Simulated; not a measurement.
# Al₂O₃: a line through a two-coordinate scan

Aim: follow the energy of Al₂O₃ (P-6m2, No. 187; 5 atoms in the cell) along one coordinate, amplitude of mode 1 (21i cm⁻¹), with the other held at amplitude of mode 2 (21i cm⁻¹) = −0.175 Å.

Program: an electronic-structure code. Level of theory: DFT PBE+D3(BJ), scalar-relativistic, plane waves, PAW. These are calculated values, not measurements.

1 further run of the same task is left out (set aside as unsound or not needed).

## Step 1: The structure to begin with

The structure is hexagonal, space group P-6m2 (No. 187). Conventional cell: a = 2.867 Å, b = 2.867 Å, c = 7.296 Å, α = 90.00°, β = 90.00°, γ = 120.00°. Around Al (site symmetry 3m) lie 6 O at 1.79 to 2.16 Å. Around O (site symmetry 3m) lie 3 Al at 1.79 Å. O (site symmetry -6m2) is surrounded by 6 Al at 2.16 Å.

Structure file:

```
CELL_PARAMETERS angstrom
2.86725 0.00000 0.00000
-1.43362 2.48311 0.00000
0.00000 0.00000 7.29577
ATOMIC_POSITIONS crystal
Al 0.00000 0.00000 0.19076
Al 0.00000 0.00000 0.80924
O 0.33333 0.66667 0.28412
O 0.66667 0.33333 0.00000
O 0.33333 0.66667 0.71588
```

It goes back to an entry of the Materials Project, which need not be the stable form.

It is the result of an earlier relaxation at this level (volume 10.39 Å³/atom; gap on the mesh: 4.58 eV).

## Step 2: What is varied

The energy is mapped over two normal modes frozen in (zone-centre modes of the cell shown).

- amplitude of mode 1 (21i cm⁻¹), largest displacement: 9 values from −0.234 to 0.234 Å
- amplitude of mode 2 (21i cm⁻¹), largest displacement: 9 values from −0.234 to 0.234 Å

Nothing else is relaxed (the cell and all other modes fixed). Energies count from the relaxed high-symmetry cell. Points are written as (first, second).

The modes come from a phonon run on the reference cell, made beforehand.

Displacement patterns for an amplitude of 1 (Å):

```
atom      x1     y1     z1     x2      y2     z2
 Al1   1.000  0.000  0.000  0.000   1.000  0.000
 Al2  -1.000  0.000  0.000  0.000  -1.000  0.000
  O3   0.916  0.000  0.000  0.000   0.916  0.000
  O4   0.000  0.000  0.000  0.000   0.000  0.000
  O5  -0.916  0.000  0.000  0.000  -0.916  0.000
```

## Step 3: Point (−0.234 Å, −0.175 Å)

Input file input.yaml:

```yaml
crystal:
  lattice:
    - [2.8672459762, 0.0, 0.0]
    - [-1.4336229881, 2.4831078543, 0.0]
    - [0.0, 0.0, 7.295768275]
  atoms:
    - { symbol: Al, position: [-0.1169501937, -0.0706775582, 0.1907631348] }
    - { symbol: Al, position: [0.1169501937, 0.0706775582, 0.8092368652] }
    - { symbol: O, position: [0.2262453833, 0.6019492465, 0.2841164479] }
    - { symbol: O, position: [0.6666666667, 0.3333333333, 0.0] }
    - { symbol: O, position: [0.4404212834, 0.7313840869, 0.7158835521] }
basis:
  ecutwfc: 520.0
kpoints:
  mp_grid: { grid: [9, 9, 4] }
hamiltonian:
  xc: pbe
  dispersion: d3bj
scf:
  occupations: { method: gaussian, width: 0.05 }
output:
  forces: true
  stress: true
  eigenvalues: true
```

On the command line:

```
dft run input.yaml --threads 1 --pin off --max-ram 2048MiB --backend cpu --events-out ev --progress --plain --runs-dir out
```

The session goes on with these runs: the other points of the line.

What does the calculation give? Wanted: for each run, amplitude of mode 1; energy; slope; pressure; largest force on an atom.

**Answer**, as computed:

| amplitude of mode 1 (21i cm⁻¹), largest displacement (Å) | step | energy (meV) | slope (meV per Å) | pressure (GPa) | largest force on an atom (eV/Å) |
| --- | --- | --- | --- | --- | --- |
| −0.234 | 3 | 12.6 | −168 | 1.99 | 0.246 |
| −0.175 | 4 | 5.4 | −85 | 1.43 | 0.139 |
| −0.117 | 5 | 2.0 | −37 | 1.04 | 0.077 |
| −0.059 | 6 | 0.6 | −12 | 0.80 | 0.060 |
| 0.000 | 7 | 0.3 | 0 | 0.72 | 0.058 |
| 0.059 | – | 0.6 | 12 | 0.80 | 0.060 |
| 0.117 | – | 2.0 | 37 | 1.04 | 0.077 |
| 0.175 | – | 5.4 | 85 | 1.43 | 0.139 |
| 0.234 | – | 12.6 | 168 | 1.99 | 0.246 |

Energies count from the relaxed high-symmetry cell. Rows without a step come from runs not printed here or follow by symmetry. Slopes come from the forces (and the stress, where the cell changes), not from differences of energies.

**Reading.** The lowest point of the line is at 0.000 Å, 0.3 meV from the zero. A fit to energies and slopes at the lowest point and its two neighbours puts the minimum at 0.0000 Å, with a curvature of about 170 meV per Å². The highest point computed, at −0.234 Å, lies 12.3 meV above the lowest. This is one cut through a surface in two coordinates; the map's lowest point lies off it. The reference is no minimum along the unstable mode, and wells on the map were not tested along the other modes.

Cost: 7 timed runs behind this (inputs of 5 atoms) took 8.6 s to 5.6 min of wall time each (median 14 s), on one thread of Arm Neoverse V2. For example: PBE+D3(BJ) cell relaxation, 8.6 s; PBE+D3(BJ) single point (5 runs), 8.8 to 16 s each. The times give a sense of scale, and aren't a controlled comparison. The hosts were shared, so the times are rough. The program was a development build.
